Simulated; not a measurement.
# SiO2: symmetry broken, then relaxed and further scans, part 3 of 3

This session takes SiO2 and sets out to break the symmetry and see whether a relaxation comes back and disturb the structure and relax it again.

DFT PBE, scalar-relativistic, plane waves, PAW. Earlier steps stand in the parts before.

## 7. Single point of the disturbed structure

Contents of input.yaml:

```yaml
crystal:
  lattice:
    - [5.0206346322, 0.0, 0.0]
    - [-2.5103173161, 4.3479971346, 0.0]
    - [0.0, 0.0, 5.5093019293]
  atoms:
    - { symbol: Si, position: [0.477828293, 0.0024143732, 0.6643181825] }
    - { symbol: Si, position: [0.0012896315, 0.4789530347, 0.3309848492] }
    - { symbol: Si, position: [0.52475097, 0.5258757117, -0.0023484841] }
    - { symbol: O, position: [0.2570310802, 0.4168777859, 0.2030691779] }
    - { symbol: O, position: [0.5868262188, 0.8436924091, 0.8697358446] }
    - { symbol: O, position: [0.1600115956, 0.7466729245, 0.5364025113] }
    - { symbol: O, position: [0.4157530442, 0.2581558219, 0.7922338538] }
    - { symbol: O, position: [0.8309609839, 0.5662216016, 0.1467035444] }
    - { symbol: O, position: [0.7455481828, 0.1611363373, 0.4589005205] }
basis:
  ecutwfc: 420
kpoints:
  mp_grid: { grid: [6, 6, 4] }
hamiltonian:
  xc: pbe
scf:
  occupations: { method: gaussian, width: 0.05 }
output:
  forces: true
  stress: true
  eigenvalues: true
```

Command:

```
$ dft run input.yaml --threads 2 --pin off --max-ram 5120MiB --backend cpu --events-out ev --progress --plain --runs-dir out
```

Output, cut to the lines that bear on the results:

```text
Warning: RAYON_NUM_THREADS=2 ignored (pool sized by the plan → 2); use --threads N
[...]
Pseudopotentials: kind: paw
Pseudopotential: Si, paw, valence charge 4, recommended cutoff 420 eV (normal), Si.paw
Pseudopotential: O, paw, valence charge 6, recommended cutoff 420 eV (normal), O.paw
Functional definition: PBE
[...]
Crystal: 9 atoms, lattice volume = 120.266 Å³
[...]
  atom   5  O      0.31740259    -0.18218568     0.29447918
  atom   6  O      0.14734388     0.15951975     0.25706178
  atom   7  O      0.06203322     0.15760801     0.15503731
  atom   8  O     -3.44034971     1.34771706    -3.62114151
[...]
--- Stress (GPa, compression-positive) ---
        2.347505      -1.535906       2.546729
       -1.535902       1.008730      -1.746499
        2.546729      -1.746490       3.174727
  P = ⅓ Tr σ = 2.1770 GPa (21.770 kbar)
--- Band table (eV; the first three rows and the last of 76) ---
[...]
```

Run time: 15 s. Hardware: 2 threads of Arm Neoverse V1, shared host; peak memory 0.47 GiB.

## 8. Relaxation of the disturbed structure

Changes to input.yaml since step 7:

```diff
@@ -27 +27,6 @@
   eigenvalues: true
+relax:
+  adjacent_minimum: "off"
+  f_tol: 0.01
+  max_steps: 80
+  cell: { stress_tol: 0.1 }
```

Command:

```
$ dft run input.yaml --threads 2 --pin off --max-ram 5120MiB --backend cpu --events-out ev --progress --plain --runs-dir out
```

Output:

```text
Warning: RAYON_NUM_THREADS=2 ignored (pool sized by the plan → 2); use --threads N
Engine: dft, aarch64-unknown-linux-gnu
Pseudopotentials: kind: paw
Pseudopotential: Si, paw, valence charge 4, recommended cutoff 420 eV (normal), Si.paw
Pseudopotential: O, paw, valence charge 6, recommended cutoff 420 eV (normal), O.paw
Functional definition: PBE
  parameter kappa = 0.804
  parameter beta = 0.06672455060314922
  exchange = pbe_x(kappa = kappa, mu = beta*pi^2/3)
  correlation = pbe_c(beta = beta)
Crystal: 9 atoms, lattice volume = 120.266 Å³
Basis set: ecut = 420 eV, 2365 PW (Γ), exchange–correlation on 72×72×80 points (8 copies of the dense FFT grid, shifted against one another)
Bands: 33, of which v1, the nominal top of the filled ones, is band 24 counted from 1 (23 counted from 0)
Symmetry: 1 space group operations
Space group: P1 (ITA 1), of the structure as read, at distance tolerance 4.9e-5 Å
k-points: 76 of 144 (time reversal used)
Non-local potential: Si, projectors of the file, l = 0: 2, l = 1: 2, l = 2: 2
Non-local potential: O, projectors of the file, l = 0: 2, l = 1: 2, l = 2: 1
PAW form: soft (Blöchl's): semilocal exchange-correlation on the pseudo side does not see the compensation charge
PAW one-centre angular grid: Si, 110 points (default); XC on 64 Gauss nodes
PAW one-centre angular grid: O, 110 points (default); XC on 64 Gauss nodes
Initial density: superposition of atomic densities (neutral atoms: chi_scale 0, normalization atom), corrected by the library's trained network
Initial wavefunctions: pseudopotential atomic-orbital guess
Functional: x = pbe(κ = 0.804, μ = 0.2195149727645171), c = pbe(β = 0.06672455060314922)
SCF iter   1: F=—  HF=-5321.967160 eV  |F-HF|=—  |Δ(HF+E_count)|=         —  Δρ=1.58e-3  dr2=1.78e-3  ethr=1.77e-3  ⟨swp⟩=6.7  Hψ=13679  notcnv=0  defer=72
preconditioner: auto → Resta (q_TF=auto, 2.341 Å⁻¹)  ε∞=3.0  [insulator: Δε(μ)=5.645 eV  Ē_g=16.683 eV  σ=0.050 eV  W_gap=1.00  n_scr=22 (ndim 8)  ℏωp=23.5 eV  f_vac=0.156  D(μ)=0.00/eV (n_scr^D=0)  ε∞_Penn≈3.0]
SCF iter   2: F=—  HF=-5321.969263 eV  |F-HF|=—  |Δ(HF+E_count)|=   2.10e-3  Δρ=6.20e-4  dr2=1.87e-4  ethr=3.71e-6  ⟨swp⟩=2.4  Hψ=5156  notcnv=0  defer=102
SCF iter   3: F=—  HF=-5321.969718 eV  |F-HF|=—  |Δ(HF+E_count)|=   4.55e-4  Δρ=2.41e-4  dr2=4.18e-5  ethr=3.89e-7  ⟨swp⟩=2.2  Hψ=3747  notcnv=0  defer=102
SCF iter   4: F=—  HF=-5321.969822 eV  |F-HF|=—  |Δ(HF+E_count)|=   1.04e-4  Δρ=4.74e-5  dr2=2.38e-6  ethr=8.71e-8  ⟨swp⟩=2.0  Hψ=3730  notcnv=0  defer=102
SCF iter   5: F=—  HF=-5321.969825 eV  |F-HF|=—  |Δ(HF+E_count)|=   3.03e-6  Δρ=1.86e-5  dr2=3.93e-7  ethr=4.96e-9  ⟨swp⟩=2.1  Hψ=3653  notcnv=0  defer=102
SCF iter   6: F=—  HF=-5321.969825 eV  |F-HF|=—  |Δ(HF+E_count)|=   3.28e-7  Δρ=1.10e-5  dr2=1.11e-7  ethr=2.08e-10  ⟨swp⟩=12.2  Hψ=13267  notcnv=0
SCF iter   7: F=-5321.969825 eV  HF=-5321.969825 eV  |F-HF|=8.07e-9  |Δ(HF+E_count)|=   1.49e-8  Δρ=2.26e-6  dr2=4.51e-9  ethr=2.08e-10  ⟨swp⟩=4.1  Hψ=7958  notcnv=0
SCF 1 converged in 7 iterations: F = -5321.969825 eV  dr2 = 4.51e-9
relax step   1: F+E_penalty+E_count = -5321.96982490 eV  Δ(F+E_penalty+E_count) = +0.000e0 eV  max|allowed force component| = 3.621e0 eV/Å  Δτ_max = 0.0000 Å  P = +2.177 GPa  Ω = 120.266 Å³  (7 SCF iters, dr2 threshold 1.00e-7 eV, accepted)
Crystal: 9 atoms, lattice volume = 120.775 Å³
Basis set: ecut = 420 eV, 2391 PW (Γ), exchange–correlation on 72×72×80 points (8 copies of the dense FFT grid, shifted against one another)
Initial density: handed on by an earlier stage of this run
Initial wavefunctions: those handed on with the density
iter 1 solved again at ethr=4.97e-5 eV; its pass at ethr=3.10e-3 eV (dr2=2.39e-2 eV) is discarded
SCF iter   1: F=—  HF=-5322.126130 eV  |F-HF|=—  |Δ(HF+E_count)|=         —  Δρ=4.58e-3  dr2=2.55e-2  ethr=4.97e-5  ⟨swp⟩=3.1  Hψ=12547  notcnv=0
preconditioner: auto → Resta (q_TF=auto, 2.339 Å⁻¹)  ε∞=3.0  [insulator: Δε(μ)=5.643 eV  Ē_g=16.661 eV  σ=0.050 eV  W_gap=1.00  n_scr=22 (ndim 8)  ℏωp=23.4 eV  f_vac=0.157  D(μ)=0.00/eV (n_scr^D=0)  ε∞_Penn≈3.0]
SCF iter   2: F=—  HF=-5322.117841 eV  |F-HF|=—  |Δ(HF+E_count)|=   8.29e-3  Δρ=2.00e-3  dr2=4.31e-3  ethr=4.97e-5  ⟨swp⟩=2.1  Hψ=4256  notcnv=0
SCF iter   3: F=—  HF=-5322.116400 eV  |F-HF|=—  |Δ(HF+E_count)|=   1.44e-3  Δρ=5.81e-4  dr2=2.98e-4  ethr=8.98e-6  ⟨swp⟩=2.1  Hψ=3841  notcnv=0
SCF iter   4: F=—  HF=-5322.116361 eV  |F-HF|=—  |Δ(HF+E_count)|=   3.82e-5  Δρ=1.76e-4  dr2=2.81e-5  ethr=6.21e-7  ⟨swp⟩=2.0  Hψ=4088  notcnv=0
SCF iter   5: F=—  HF=-5322.116366 eV  |F-HF|=—  |Δ(HF+E_count)|=   4.67e-6  Δρ=5.09e-5  dr2=2.54e-6  ethr=5.85e-8  ⟨swp⟩=2.6  Hψ=4359  notcnv=0
SCF iter   6: F=-5322.116367 eV  HF=-5322.116367 eV  |F-HF|=7.86e-8  |Δ(HF+E_count)|=   5.36e-7  Δρ=1.86e-5  dr2=4.11e-7  ethr=1.87e-9  ⟨swp⟩=9.4  Hψ=13226  notcnv=0
SCF 2 converged in 6 iterations: F = -5322.116367 eV  dr2 = 4.11e-7
relax step   2: F+E_penalty+E_count = -5322.11636662 eV  Δ(F+E_penalty+E_count) = -1.465e-1 eV  max|allowed force component| = 2.091e0 eV/Å  Δτ_max = 0.0337 Å  P = +1.031 GPa  Ω = 120.775 Å³  energy of the carried Pulay correction = -1.826e-3 eV  (6 SCF iters, dr2 threshold 9.00e-7 eV, accepted)
Crystal: 9 atoms, lattice volume = 120.782 Å³
Basis set: ecut = 420 eV, 2389 PW (Γ), exchange–correlation on 72×72×80 points (8 copies of the dense FFT grid, shifted against one another)
iter 1 solved again at ethr=1.39e-4 eV; its pass at ethr=3.10e-3 eV (dr2=6.65e-2 eV) is discarded
SCF iter   1: F=—  HF=-5322.247850 eV  |F-HF|=—  |Δ(HF+E_count)|=         —  Δρ=7.49e-3  dr2=6.82e-2  ethr=1.39e-4  ⟨swp⟩=2.4  Hψ=13154  notcnv=0
preconditioner: auto → Resta (q_TF=auto, 2.339 Å⁻¹)  ε∞=3.0  [insulator: Δε(μ)=5.664 eV  Ē_g=16.649 eV  σ=0.050 eV  W_gap=1.00  n_scr=22 (ndim 8)  ℏωp=23.4 eV  f_vac=0.153  D(μ)=0.00/eV (n_scr^D=0)  ε∞_Penn≈3.0]
SCF iter   2: F=—  HF=-5322.224871 eV  |F-HF|=—  |Δ(HF+E_count)|=   2.30e-2  Δρ=3.31e-3  dr2=1.38e-2  ethr=1.39e-4  ⟨swp⟩=3.3  Hψ=4518  notcnv=0
SCF iter   3: F=—  HF=-5322.219760 eV  |F-HF|=—  |Δ(HF+E_count)|=   5.11e-3  Δρ=9.74e-4  dr2=8.71e-4  ethr=2.87e-5  ⟨swp⟩=2.1  Hψ=4442  notcnv=0  defer=2
SCF iter   4: F=—  HF=-5322.219585 eV  |F-HF|=—  |Δ(HF+E_count)|=   1.75e-4  Δρ=2.97e-4  dr2=1.01e-4  ethr=1.81e-6  ⟨swp⟩=2.0  Hψ=3960  notcnv=0  defer=2
SCF iter   5: F=—  HF=-5322.219582 eV  |F-HF|=—  |Δ(HF+E_count)|=   2.96e-6  Δρ=6.79e-5  dr2=7.50e-6  ethr=2.10e-7  ⟨swp⟩=2.1  Hψ=4239  notcnv=0  defer=2
SCF iter   6: F=—  HF=-5322.219585 eV  |F-HF|=—  |Δ(HF+E_count)|=   2.84e-6  Δρ=4.58e-5  dr2=1.87e-6  ethr=1.87e-9  ⟨swp⟩=10.0  Hψ=13812  notcnv=0
SCF iter   7: F=-5322.219585 eV  HF=-5322.219585 eV  |F-HF|=5.64e-8  |Δ(HF+E_count)|=   2.94e-7  Δρ=6.94e-6  dr2=4.94e-8  ethr=1.87e-9  ⟨swp⟩=5.9  Hψ=10663  notcnv=0
SCF 3 converged in 7 iterations: F = -5322.219585 eV  dr2 = 4.94e-8
relax step   3: F+E_penalty+E_count = -5322.21958480 eV  Δ(F+E_penalty+E_count) = -1.032e-1 eV  max|allowed force component| = 1.421e-1 eV/Å  Δτ_max = 0.0889 Å  P = +0.039 GPa  Ω = 120.782 Å³  energy of the carried Pulay correction = -1.849e-3 eV  (7 SCF iters, dr2 threshold 9.00e-7 eV, accepted)
Crystal: 9 atoms, lattice volume = 120.584 Å³
Basis set: ecut = 420 eV, 2373 PW (Γ), exchange–correlation on 72×72×80 points (8 copies of the dense FFT grid, shifted against one another)
iter 1 solved again at ethr=6.35e-6 eV; its pass at ethr=3.10e-3 eV (dr2=3.05e-3 eV) is discarded
SCF iter   1: F=—  HF=-5322.222352 eV  |F-HF|=—  |Δ(HF+E_count)|=         —  Δρ=2.05e-3  dr2=3.34e-3  ethr=6.35e-6  ⟨swp⟩=2.9  Hψ=12518  notcnv=0
preconditioner: auto → Resta (q_TF=auto, 2.340 Å⁻¹)  ε∞=3.0  [insulator: Δε(μ)=5.677 eV  Ē_g=16.650 eV  σ=0.050 eV  W_gap=1.00  n_scr=22 (ndim 8)  ℏωp=23.4 eV  f_vac=0.150  D(μ)=0.00/eV (n_scr^D=0)  ε∞_Penn≈3.0]
SCF iter   2: F=—  HF=-5322.221570 eV  |F-HF|=—  |Δ(HF+E_count)|=   7.83e-4  Δρ=1.09e-3  dr2=8.99e-4  ethr=6.35e-6  ⟨swp⟩=1.8  Hψ=3615  notcnv=0
SCF iter   3: F=—  HF=-5322.221395 eV  |F-HF|=—  |Δ(HF+E_count)|=   1.75e-4  Δρ=1.62e-4  dr2=2.25e-5  ethr=1.87e-6  ⟨swp⟩=2.5  Hψ=4190  notcnv=0
SCF iter   4: F=—  HF=-5322.221398 eV  |F-HF|=—  |Δ(HF+E_count)|=   3.41e-6  Δρ=1.02e-4  dr2=8.84e-6  ethr=4.68e-8  ⟨swp⟩=2.0  Hψ=4115  notcnv=0
SCF iter   5: F=-5322.221397 eV  HF=-5322.221397 eV  |F-HF|=2.63e-7  |Δ(HF+E_count)|=   1.24e-6  Δρ=1.61e-5  dr2=2.17e-7  ethr=1.87e-9  ⟨swp⟩=6.0  Hψ=13631  notcnv=0
SCF 4 converged in 5 iterations: F = -5322.221397 eV  dr2 = 2.17e-7
relax step   4: F+E_penalty+E_count = -5322.22139738 eV  Δ(F+E_penalty+E_count) = -1.813e-3 eV  max|allowed force component| = 4.111e-3 eV/Å  Δτ_max = 0.0238 Å  P = -0.053 GPa  Ω = 120.584 Å³  energy of the carried Pulay correction = -1.141e-3 eV  (5 SCF iters, dr2 threshold 9.00e-7 eV, accepted)
Initial wavefunctions: pseudopotential atomic-orbital guess (no wavefunctions were taken with the density)
iter 1 solved again at ethr=1.70e-7 eV; its pass at ethr=3.10e-3 eV (dr2=8.18e-5 eV) is discarded
SCF iter   1: F=—  HF=-5322.222300 eV  |F-HF|=—  |Δ(HF+E_count)|=         —  Δρ=6.75e-5  dr2=3.83e-7  ethr=1.70e-7  ⟨swp⟩=3.1  Hψ=20678  notcnv=0
SCF iter   2: F=—  HF=-5322.222441 eV  |F-HF|=—  |Δ(HF+E_count)|=   1.41e-4  Δρ=3.44e-5  dr2=1.35e-7  ethr=7.97e-10  ⟨swp⟩=2.3  Hψ=4455  notcnv=0
SCF iter   3: F=—  HF=-5322.222488 eV  |F-HF|=—  |Δ(HF+E_count)|=   4.64e-5  Δρ=3.13e-6  dr2=1.03e-8  ethr=2.81e-10  ⟨swp⟩=2.0  Hψ=3680  notcnv=0
SCF iter   4: F=—  HF=-5322.222487 eV  |F-HF|=—  |Δ(HF+E_count)|=   9.08e-8  Δρ=2.02e-6  dr2=1.56e-9  ethr=2.14e-11  ⟨swp⟩=2.0  Hψ=3964  notcnv=0
SCF iter   5: F=-5322.222488 eV  HF=-5322.222488 eV  |F-HF|=3.00e-9  |Δ(HF+E_count)|=   1.20e-7  Δρ=5.57e-7  dr2=2.44e-10  ethr=1.00e-12  ⟨swp⟩=7.0  Hψ=10768  notcnv=0
SCF 5 converged in 5 iterations: F = -5322.222488 eV  dr2 = 2.44e-10
relax step   5: F+E_penalty+E_count = -5322.22248759 eV  Δ(F+E_penalty+E_count) = -1.090e-3 eV  max|allowed force component| = 4.136e-3 eV/Å  Δτ_max = 0.0000 Å  P = -0.034 GPa  Ω = 120.584 Å³  stress off target by 5.63e-2 GPa  SCF on the basis re-selected at this cell (its energy is not comparable with the rows above)  (5 SCF iters)
basis re-selected at this cell: Δ(F+E_penalty+E_count) = -1.090e-3 eV, ΔP = +0.019 GPa vs the last step (what re-selecting the basis moved, of the pressure what is left beyond the Pulay correction that the steps carried, after the strain that the cell walked since its last selection, with what the two solves' SCF thresholds leave and, on support functions, any second-order correction that the steps lacked; it is no measure of the basis error at this ecutwfc). This SCF's stress stands 5.63e-2 GPa from its target on what of the cell is left free (relax.cell.stress_tol is 1.00e-1 GPa) and its largest allowed force component is 4.14e-3 eV/Å (relax.f_tol is 1.00e-2 eV/Å): within both
SCF converged after 5 iterations
Free energy (F): -5322.222488 eV
Harris-Foulkes:  -5322.222488 eV  (|F-HF|=3.00e-9)
Internal energy: -5322.222488 eV  (E = F + TS)
E sigma→0 (E₀):  -5322.222488 eV
Fermi energy:    4.807728 eV
--- Per-component energies (eV) ---
  E_band       = -230.048749
  E_kinetic    = 1204.076232
  E_local      = -3062.870613  (includes V_loc(G=0)·N_el)
  E_nonlocal   = 359.385360
  E_hartree    = 1104.252729
  E_xc         = -611.679656
  E_vxc        = -709.850921  (∫ρ·V_xc dr)
  E_paw        = -2493.294332  (= ΣΔE_a)
  E_vpaw       = -229.309927  (= ΣTr[D̂ρ^β])
  E_aug_tail   = 0.015590  (compensation charges beyond the density's cutoff)
  E_ewald      = -1822.107797
  E_smearing   = -0.000000  (= −TS)
  E_closure    = -0.000000  (closes the sum)
  Σ components = -5322.222488   (vs F -5322.222488, Δ=0.00e0)
--- Forces (eV/Å), atoms counted from 1 ---
  atom   1  Si    -0.00215288    -0.00031305    -0.00083364
  atom   2  Si     0.00018419    -0.00153043    -0.00046020
  atom   3  Si     0.00078731     0.00141581     0.00009956
  atom   4  O      0.00128856    -0.00342995     0.00032027
  atom   5  O      0.00342888     0.00114315    -0.00093014
  atom   6  O     -0.00401845     0.00174886    -0.00108419
  atom   7  O     -0.00313714    -0.00216022     0.00130216
  atom   8  O      0.00223241     0.00413570     0.00102642
  atom   9  O      0.00138736    -0.00101196     0.00055843
  max |Σ_I F_I| component: 2.08e-6 eV/Å
--- Stress (GPa, compression-positive) ---
       -0.053769       0.004051       0.008832
        0.004051      -0.032412       0.001037
        0.008832       0.001050      -0.015718
  P = ⅓ Tr σ = -0.0340 GPa (-0.340 kbar)
--- Band table (eV; the first three rows and the last of 76) ---
  k-point 0: bands = ["-17.2545", "-15.8154", "-15.8149", "-15.2194", "-15.1832", "-15.1829", "-6.2855", "-6.2809", "-3.4384", "-3.3323", "-3.1880", "-3.1871", "-0.8027", "-0.7989", "-0.6932", "-0.4253", "0.4729", "0.4750", "0.4772", "1.0247", "1.0282", "1.4827", "1.6339", "1.6397", "7.6460", "11.0513", "11.0533", "11.2995", "11.3088", "12.3798", "13.1933", "13.9216", "14.5990"]
  k-point 1: bands = ["-17.1413", "-16.3450", "-15.3767", "-15.2155", "-15.1941", "-15.1746", "-7.0871", "-5.2302", "-3.5804", "-3.4960", "-3.4939", "-2.7906", "-0.8760", "-0.6040", "-0.5824", "-0.2561", "0.2041", "0.3694", "0.4570", "0.5060", "0.9809", "1.6050", "1.7012", "1.9009", "8.2229", "10.7806", "10.9352", "10.9767", "11.8682", "12.5590", "12.6327", "13.8475", "14.1153"]
  k-point 2: bands = ["-16.8202", "-16.8192", "-15.2061", "-15.2053", "-15.2014", "-15.1712", "-7.3915", "-4.2332", "-4.2322", "-3.5974", "-3.5928", "-2.5832", "-0.6541", "-0.6516", "-0.4985", "0.0102", "0.0149", "0.1355", "0.1359", "0.4160", "0.8415", "1.8436", "1.8447", "1.8520", "9.5394", "9.5402", "10.7532", "11.5510", "11.5536", "12.4006", "13.1703", "13.1771", "13.5527"]
  k-point 75: bands = ["-16.7514", "-16.3318", "-15.8773", "-15.2630", "-15.2094", "-15.2058", "-6.2675", "-5.3071", "-4.4304", "-3.2718", "-3.0450", "-2.9002", "-1.1160", "-1.0907", "-0.3855", "-0.1026", "-0.0456", "0.4974", "0.7286", "0.8209", "1.1271", "1.2125", "1.3716", "1.7613", "10.3504", "10.9169", "11.3780", "11.5453", "11.9246", "12.2286", "12.3624", "13.0409", "13.1124"]
--- Relaxed structure (4 steps of the walk, 4 accepted, 1 SCFs on fresh bases) ---
  F+E_penalty+E_count = -5322.22248759 eV   max|allowed force component| = 4.136e-3 eV/Å   (the final SCF, on the basis selected at the relaxed cell)
  cell:  # Å, volume = 120.5843 Å³
    - [5.028334123853296, 0.0007264378695458578, -0.0012130889739311427]
    - [-2.5135379482773508, 4.3507387933595005, -0.0007766945189198025]
    - [-0.0013311610810370497, -0.001752687752060439, 5.511467915510722]
  atoms:
    - { symbol: Si, position: [0.4775317716888148, 0.00019675522399920797, 0.6666751342497761] }
    - { symbol: Si, position: [-0.00015523671677133833, 0.476789784653181, 0.33331625419008803] }
    - { symbol: Si, position: [0.5226581460287151, 0.5230101825973635, 1.085272512106299e-5] }
    - { symbol: O, position: [0.2538718524199011, 0.414195499860463, 0.2038537664142301] }
    - { symbol: O, position: [0.5854080615816578, 0.8406388744131346, 0.8718638944244548] }
    - { symbol: O, position: [0.16053169003500417, 0.7450463511751514, 0.5379544343226866] }
    - { symbol: O, position: [0.41530619731154916, 0.25548125448750564, 0.7947407388622063] }
    - { symbol: O, position: [0.8392226399706778, 0.585044623100172, 0.12937688476427914] }
    - { symbol: O, position: [0.7456248776804504, 0.15959667438902791, 0.4622080401471574] }
```

It took 86 s on 2 threads of Arm Neoverse V1, shared host; peak memory 0.51 GiB.

Step by step:

| step | energy from step 1 (eV/cell) | largest force component (eV/Å) | pressure (GPa) | volume (Å³) |
| --- | --- | --- | --- | --- |
| 1 | 0.0000 | 3.6211 | 2.18 | 120.27 |
| 2 | -0.1465 | 2.0912 | 1.03 | 120.78 |
| 3 | -0.2498 | 0.1421 | 0.04 | 120.78 |
| 4 | -0.2516 | 0.0041 | -0.05 | 120.58 |
| 5 | -0.2527 | 0.0041 | -0.03 | 120.58 |

Step 1 is the start. Step 5 repeats the geometry before it on a plane-wave basis chosen anew for that cell, so its energy need not be comparable with the rows above.

|  | before | after | change |
| --- | --- | --- | --- |
| a (Å) | 5.021 | 5.028 | +0.2 % |
| b (Å) | 5.021 | 5.025 | +0.1 % |
| c (Å) | 5.509 | 5.511 | 0.0 % |
| α (°) | 90.00 | 90.02 | 0.0 % |
| β (°) | 90.00 | 90.03 | 0.0 % |
| volume (Å³/atom) | 13.36 | 13.40 | +0.3 % |
| shortest distance (Å) | 1.526 | 1.625 | +6.5 % |
| space group (0.01 Å) | P1 | C2 | changed |

## 9. Outcome

This closing draws on all 3 parts. Changes of volume or cell count from the first structure of part 1.

```
                                                                           quantity                                        value
                    cost of the disturbance (symmetry broken, then relaxed, step 3)                               519.6 meV/atom
  end of the relaxation, from the reference (symmetry broken, then relaxed, step 3)                                +0.0 meV/atom
                          final space group (symmetry broken, then relaxed, step 3)  P3_221 (tolerance 0.05 Å; reference P3_221)
                              volume change (symmetry broken, then relaxed, step 3)                                      -0.09 %
                  cost of the disturbance (test of stability by relaxation, step 6)                                28.1 meV/atom
end of the relaxation, from the reference (test of stability by relaxation, step 6)                                +0.0 meV/atom
                        final space group (test of stability by relaxation, step 6)  P3_221 (tolerance 0.05 Å; reference P3_221)
                            volume change (test of stability by relaxation, step 6)                                      +0.26 %
```

What this shows: Symmetry broken, then relaxed, step 3: it comes back to the reference (within 1.5 meV/atom), so the structure resists this disturbance. Test of stability by relaxation, step 6: the relaxation returns to the undisturbed structure, within 1.5 meV/atom: a sign of a true local minimum against this disturbance. Where forces pass 15 eV/Å atoms stand far too close, the PAW spheres overlap strongly and those numbers are rough.
